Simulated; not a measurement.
# RuN (F-43m): notebook

The runs below take RuN through single point, with PBE.

Program: an electronic-structure code. These are calculated values, not measurements. Logs are shortened: lines on timing, memory, paths and dates and some standing lists are left out, and cuts for length are marked.

**1. The crystal as given**

Symmetry: F-43m, No. 216, cubic system. The conventional cell has a = 4.564 Å, b = 4.564 Å, c = 4.564 Å, α = 90.00°, β = 90.00°, γ = 90.00°. Ru (site symmetry -43m) is surrounded by 4 N at 1.98 Å. N (site symmetry -43m) is surrounded by 4 Ru at 1.98 Å.

The cell comes from a database or a generator and needn't be the stable form of this composition.

**2. Single point, PBE, 11.17 Å³/atom (volume scaled by 0.94)**

Input file input.yaml:

```yaml
crystal:
  lattice:
    - [0.0, 2.2355497034, 2.2355497034]
    - [2.2355497034, 0.0, 2.2355497034]
    - [2.2355497034, 2.2355497034, 0.0]
  atoms:
    - { symbol: Ru, position: [0.0, 0.0, 0.0] }
    - { symbol: "N", position: [0.25, 0.25, 0.25] }
kpoints:
  mp_grid: { grid: [10, 10, 10] }
scf:
  occupations: { method: fermi_dirac, width: 0.05 }
hamiltonian:
  xc: pbe
  pseudopotentials: { kind: all_electron, lapw: { basis_error: 0.0005 } }
output:
  forces: true
  stress: true
  eigenvalues: true
```

Potentials or basis: all-electron LAPW, scalar-relativistic.

Launch:

```sh
$ dft run input.yaml --threads 1 --pin off --max-ram 3072MiB --backend cpu --events-out ev --progress --plain --runs-dir out
```

Log:

```text
Warning: RAYON_NUM_THREADS=1 ignored (pool sized by the plan → 1); use --threads N
LAPW: plane waves up to 10.965 Å⁻¹, error target 5.0e-4 eV per atom; small_component_spin mean_spin; N in spheres of 0.856 Å, 7 of its electrons in bands, Dirac shells []; Ru in spheres of 1.080 Å, 34 of its electrons in bands, Dirac shells [] (how accurate: hamiltonian.pseudopotentials.lapw.basis_error, Limitations)
Engine: dft, x86_64-unknown-linux-gnu
Pseudopotentials: kind: all_electron
Pseudopotential: Ru, LAPW, valence charge 34, lapw/all_electron/scalar/gaussian/Ru, Koelling and Harmon's equation, gaussian nucleus
Pseudopotential: N, LAPW, valence charge 7, lapw/all_electron/scalar/gaussian/N, Koelling and Harmon's equation, gaussian nucleus
Functional definition: PBE
  parameter kappa = 0.804
  parameter beta = 0.06672455060314922
  exchange = pbe_x(kappa = kappa, mu = beta*pi^2/3)
  correlation = pbe_c(beta = beta)
Crystal: 2 atoms, lattice volume = 22.345 Å³
Basis set: ecut = 458.1094621456801 eV, 531 PW (Γ), exchange–correlation at level 2
Bands: 25, of which v1, the nominal top of the filled ones, is band 21 counted from 1 (20 counted from 0)
Symmetry: 24 space group operations
Space group: F-43m (ITA 216), of the structure as read, at distance tolerance 2.8e-5 Å
k-points: 47 of 1000 (time reversal used)
Non-local potential: Ru, projectors of the file, none
Non-local potential: N, projectors of the file, none
Initial density: superposition of atomic densities (chi_scale 0.1, normalization cell, long waves kept (reshape's long-wave potential 0.00 eV rms))
Initial wavefunctions: plane waves of lowest kinetic energy (no species holds an atomic orbital)
Functional: x = pbe(κ = 0.804, μ = 0.2195149727645171), c = pbe(β = 0.06672455060314922)
iter 1 solved again at ethr=1.72e-2 eV; its pass at ethr=1.00e-1 eV (dr2=7.07e0 eV) is discarded
SCF iter   1: F=—  HF=-124787.076951 eV  |F-HF|=—  |Δ(HF+E_count)|=         —  Δρ=1.67e-1  dr2=7.07e0  ethr=1.72e-2  ⟨swp⟩=2.0  Hψ=7896  notcnv=0
preconditioner: auto → Kerker (q_TF=auto, 3.019 Å⁻¹)  [metal: Δε(μ)=0.021 eV  Ē_g=12.117 eV  σ=0.050 eV  W_gap=0.11  n_scr=14 (ndim 8)  ℏωp=28.3 eV  f_vac=0.008  D(μ)=2.91/eV (n_scr^D=50)]
iter 2 solved again at ethr=7.49e-4 eV; its pass at ethr=1.72e-2 eV (dr2=3.07e-1 eV) is discarded
SCF iter   2: F=—  HF=-124785.092428 eV  |F-HF|=—  |Δ(HF+E_count)|=    1.98e0  Δρ=4.65e-2  dr2=3.07e-1  ethr=7.49e-4  ⟨swp⟩=2.0  Hψ=5778  notcnv=0
SCF iter   3: F=—  HF=-124784.799115 eV  |F-HF|=—  |Δ(HF+E_count)|=   2.93e-1  Δρ=3.52e-2  dr2=3.25e-1  ethr=7.49e-4  ⟨swp⟩=2.4  Hψ=3693  notcnv=0
SCF iter   4: F=—  HF=-124784.769820 eV  |F-HF|=—  |Δ(HF+E_count)|=         —  Δρ=9.84e-3  dr2=1.78e-2  ethr=7.49e-4  ⟨swp⟩=2.0  Hψ=3197  notcnv=0
the basis was enlarged: its passes take 587.4 KiB over the memory plan, 1 of 1 planned eigensolver slots
SCF iter   5: F=—  HF=-124784.750822 eV  |F-HF|=—  |Δ(HF+E_count)|=   1.90e-2  Δρ=5.12e-3  dr2=4.34e-3  ethr=4.35e-5  ⟨swp⟩=2.0  Hψ=3621  notcnv=0
SCF iter   6: F=—  HF=-124784.749579 eV  |F-HF|=—  |Δ(HF+E_count)|=   1.24e-3  Δρ=1.42e-3  dr2=5.41e-4  ethr=1.06e-5  ⟨swp⟩=2.1  Hψ=3466  notcnv=0
SCF iter   7: F=—  HF=-124784.749453 eV  |F-HF|=—  |Δ(HF+E_count)|=   1.26e-4  Δρ=4.28e-4  dr2=5.06e-5  ethr=1.32e-6  ⟨swp⟩=2.0  Hψ=3458  notcnv=0
SCF iter   8: F=—  HF=-124784.749449 eV  |F-HF|=—  |Δ(HF+E_count)|=   3.33e-6  Δρ=6.78e-5  dr2=1.20e-6  ethr=1.23e-7  ⟨swp⟩=2.9  Hψ=3514  notcnv=0
SCF iter   9: F=—  HF=-124784.749449 eV  |F-HF|=—  |Δ(HF+E_count)|=   1.75e-7  Δρ=4.22e-5  dr2=5.05e-7  ethr=2.94e-9  ⟨swp⟩=2.8  Hψ=3502  notcnv=0
SCF iter  10: F=-124784.749449 eV  HF=-124784.749449 eV  |F-HF|=3.06e-9  |Δ(HF+E_count)|=   1.04e-7  Δρ=5.44e-6  dr2=5.40e-9  ethr=1.23e-9  ⟨swp⟩=2.0  Hψ=3458  notcnv=0
SCF 1 converged in 10 iterations: F = -124784.749449 eV  dr2 = 5.40e-9
SCF converged after 10 iterations
Free energy (F): -124784.749449 eV
Harris-Foulkes:  -124784.749449 eV  (|F-HF|=3.06e-9)
Internal energy: -124784.736290 eV  (E = F + TS)
E sigma→0 (E₀):  -124784.742869 eV
Entropy (-TS):   -0.013159 eV (-6.580 meV/atom)
Fermi energy:    18.970097 eV
--- Per-component energies (eV) ---
  E_band       = -6931.023380
  E_kinetic    = 129703.497095
  E_xc         = -3828.954839
  E_electrostatic = -250659.278546  (all electrons and nuclei)
  E_smearing   = -0.013159  (= −TS)
  E_closure    = 0.000000  (closes the sum)
  E_atoms      = -124767.686405  (free atoms, spherical and without spin; not in F)
  Σ components = -124784.749449   (vs F -124784.749449, Δ=0.00e0)
  Basis errors (estimates in eV, not in F): energy 2.3e-4 per atom: plane waves 2.1e-4 (1.3e-4 summed), levels above the bands 1.1e-110, relativity 2.0e-8, radial functions 1.9e-5, core shells 2.1e-11; eigenvalues (radial functions only) 7.9e-7; not estimated: angular momenta, meshes, grids; target (lapw.basis_error) 5.0e-4; muffin-tin radii N 0.856 Å, Ru 1.080 Å
--- Forces (eV/Å), atoms counted from 1 ---
  atom   1  Ru     0.00000000    -0.00000000     0.00000000
  atom   2  N     -0.00000000     0.00000000    -0.00000000
  max |Σ_I F_I| component: 9.25e-18 eV/Å
--- Stress (GPa, compression-positive) ---
       14.880785      -0.000000       0.000000
       -0.000000      14.880785      -0.000000
        0.000000      -0.000000      14.880785
  P = ⅓ Tr σ = 14.8808 GPa (148.808 kbar)
--- Band table (eV; the first three rows and the last of 47) ---
  k-point 0: bands = ["-533.0840", "-424.8540", "-424.8540", "-424.8540", "-359.4248", "-250.9381", "-250.9381", "-250.9381", "-250.8622", "-250.8622", "-54.2867", "-24.2473", "-24.2473", "-24.2473", "1.8066", "11.5567", "11.5567", "11.5567", "17.2310", "17.2310", "20.3051", "23.6444", "23.6444", "23.6444", "34.0985"]
  k-point 1: bands = ["-533.0840", "-424.8540", "-424.8540", "-424.8540", "-359.4248", "-250.9381", "-250.9381", "-250.9381", "-250.8622", "-250.8622", "-54.2843", "-24.2734", "-24.2510", "-24.2510", "1.9168", "11.4766", "11.6428", "11.6428", "17.1693", "17.1693", "20.7357", "23.3372", "23.6166", "23.6166", "32.6285"]
  k-point 2: bands = ["-533.0840", "-424.8540", "-424.8540", "-424.8540", "-359.4248", "-250.9381", "-250.9381", "-250.9381", "-250.8622", "-250.8622", "-54.2782", "-24.3415", "-24.2610", "-24.2610", "2.1959", "11.3954", "11.8552", "11.8552", "17.0955", "17.0955", "21.2876", "23.0619", "23.4074", "23.4074", "30.3133"]
  k-point 46: bands = ["-533.0840", "-424.8540", "-424.8540", "-424.8540", "-359.4248", "-250.9381", "-250.9381", "-250.9381", "-250.8622", "-250.8622", "-54.2539", "-24.4642", "-24.3929", "-24.3470", "3.1539", "11.5119", "13.2889", "13.9553", "16.0389", "17.1717", "18.6786", "20.0055", "21.5823", "29.2387", "30.6940"]
```

It took 44 s on 1 thread of Intel Xeon at 2.50GHz (Skylake/Cascade Lake), shared host; peak memory 0.35 GiB.

What came out:

- Free energy: -124784.7494 eV
- Pressure: 14.9 GPa
- Band gap on the k mesh: none (metal or under the smearing width)

**3. Single point, PBE, 11.41 Å³/atom (volume scaled by 0.96)**

Edit input.yaml of step 2 so:

```diff
@@ -2,5 +2,5 @@
   lattice:
-    - [0.0, 2.2355497034, 2.2355497034]
-    - [2.2355497034, 0.0, 2.2355497034]
-    - [2.2355497034, 2.2355497034, 0.0]
+    - [0.0, 2.2512935299, 2.2512935299]
+    - [2.2512935299, 0.0, 2.2512935299]
+    - [2.2512935299, 2.2512935299, 0.0]
   atoms:
```

Potentials or basis: all-electron LAPW, scalar-relativistic.

Launch:

```sh
$ dft run input.yaml --threads 1 --pin off --max-ram 3072MiB --backend cpu --events-out ev --progress --plain --runs-dir out
```

It took 37 s on 1 thread of Intel Xeon at 2.50GHz (Skylake/Cascade Lake), shared host; peak memory 0.36 GiB.

The run converged. Its results:

```
Free energy            : -124784.7836 eV
Pressure               : 8.3 GPa
Band gap on the k mesh : none (metal or under the smearing width)
```

**4. Single point, PBE, 11.65 Å³/atom (volume scaled by 0.98)**

Edit input.yaml of step 3 so:

```diff
@@ -2,5 +2,5 @@
   lattice:
-    - [0.0, 2.2512935299, 2.2512935299]
-    - [2.2512935299, 0.0, 2.2512935299]
-    - [2.2512935299, 2.2512935299, 0.0]
+    - [0.0, 2.2668201828, 2.2668201828]
+    - [2.2668201828, 0.0, 2.2668201828]
+    - [2.2668201828, 2.2668201828, 0.0]
   atoms:
```

Launch:

```sh
$ dft run input.yaml --threads 1 --pin off --max-ram 3072MiB --backend cpu --events-out ev --progress --plain --runs-dir out
```

Wall time 34 s (1 thread of Intel Xeon at 2.50GHz (Skylake/Cascade Lake), shared host); peak memory 0.36 GiB.

The run converged. Its results:

```
Free energy            : -124784.7992 eV
Pressure               : 2.4 GPa
Band gap on the k mesh : none (metal or under the smearing width)
```

**5. Single point, PBE, 11.89 Å³/atom**

Edit input.yaml of step 4 so:

```diff
@@ -2,5 +2,5 @@
   lattice:
-    - [0.0, 2.2668201828, 2.2668201828]
-    - [2.2668201828, 0.0, 2.2668201828]
-    - [2.2668201828, 2.2668201828, 0.0]
+    - [0.0, 2.282137, 2.282137]
+    - [2.282137, 0.0, 2.282137]
+    - [2.282137, 2.282137, 0.0]
   atoms:
```

Launch:

```sh
$ dft run input.yaml --threads 1 --pin off --max-ram 3072MiB --backend cpu --events-out ev --progress --plain --runs-dir out
```

Run time: 35 s. Hardware: 1 thread of Intel Xeon at 2.50GHz (Skylake/Cascade Lake), shared host; peak memory 0.35 GiB.

The run converged. Its results:

* Free energy: -124784.7983 eV
* Pressure: -2.9 GPa
* Band gap on the k mesh: none (metal or under the smearing width)

**6. Single point, PBE, 12.12 Å³/atom (volume scaled by 1.02)**

Edit input.yaml of step 5 so:

```diff
@@ -2,5 +2,5 @@
   lattice:
-    - [0.0, 2.282137, 2.282137]
-    - [2.282137, 0.0, 2.282137]
-    - [2.282137, 2.282137, 0.0]
+    - [0.0, 2.2972509305, 2.2972509305]
+    - [2.2972509305, 0.0, 2.2972509305]
+    - [2.2972509305, 2.2972509305, 0.0]
   atoms:
```

Potentials or basis: all-electron LAPW, scalar-relativistic.

Launch:

```sh
$ dft run input.yaml --threads 1 --pin off --max-ram 3072MiB --backend cpu --events-out ev --progress --plain --runs-dir out
```

Run time: 37 s. Hardware: 1 thread of Intel Xeon at 2.50GHz (Skylake/Cascade Lake), shared host; peak memory 0.36 GiB.

It converged, with:

- Free energy: -124784.7826 eV
- Pressure: -7.6 GPa
- Band gap on the k mesh: none (metal or under the smearing width)

**7. Single point, PBE, 12.36 Å³/atom (volume scaled by 1.04)**

Edit input.yaml of step 6 so:

```diff
@@ -2,5 +2,5 @@
   lattice:
-    - [0.0, 2.2972509305, 2.2972509305]
-    - [2.2972509305, 0.0, 2.2972509305]
-    - [2.2972509305, 2.2972509305, 0.0]
+    - [0.0, 2.3121685624, 2.3121685624]
+    - [2.3121685624, 0.0, 2.3121685624]
+    - [2.3121685624, 2.3121685624, 0.0]
   atoms:
```

Launch:

```sh
$ dft run input.yaml --threads 1 --pin off --max-ram 3072MiB --backend cpu --events-out ev --progress --plain --runs-dir out
```

Wall time 30 s (1 thread of Intel Xeon at 2.50GHz (Skylake/Cascade Lake), shared host); peak memory 0.35 GiB.

It converged, with:

| Property | Result |
| --- | --- |
| Free energy | -124784.7537 eV |
| Pressure | -11.8 GPa |
| Band gap on the k mesh | none (metal or under the smearing width) |

**8. Single point, PBE, 12.60 Å³/atom (volume scaled by 1.06)**

Edit input.yaml of step 7 so:

```diff
@@ -2,5 +2,5 @@
   lattice:
-    - [0.0, 2.3121685624, 2.3121685624]
-    - [2.3121685624, 0.0, 2.3121685624]
-    - [2.3121685624, 2.3121685624, 0.0]
+    - [0.0, 2.3268961477, 2.3268961477]
+    - [2.3268961477, 0.0, 2.3268961477]
+    - [2.3268961477, 2.3268961477, 0.0]
   atoms:
```

Launch:

```sh
$ dft run input.yaml --threads 1 --pin off --max-ram 3072MiB --backend cpu --events-out ev --progress --plain --runs-dir out
```

Run time: 33 s. Hardware: 1 thread of Intel Xeon at 2.50GHz (Skylake/Cascade Lake), shared host; peak memory 0.36 GiB.

Results (log left out):

| Item | Value |
| --- | --- |
| Free energy | -124784.7130 eV |
| Pressure | -15.5 GPa |
| Band gap on the k mesh | none (metal or under the smearing width) |
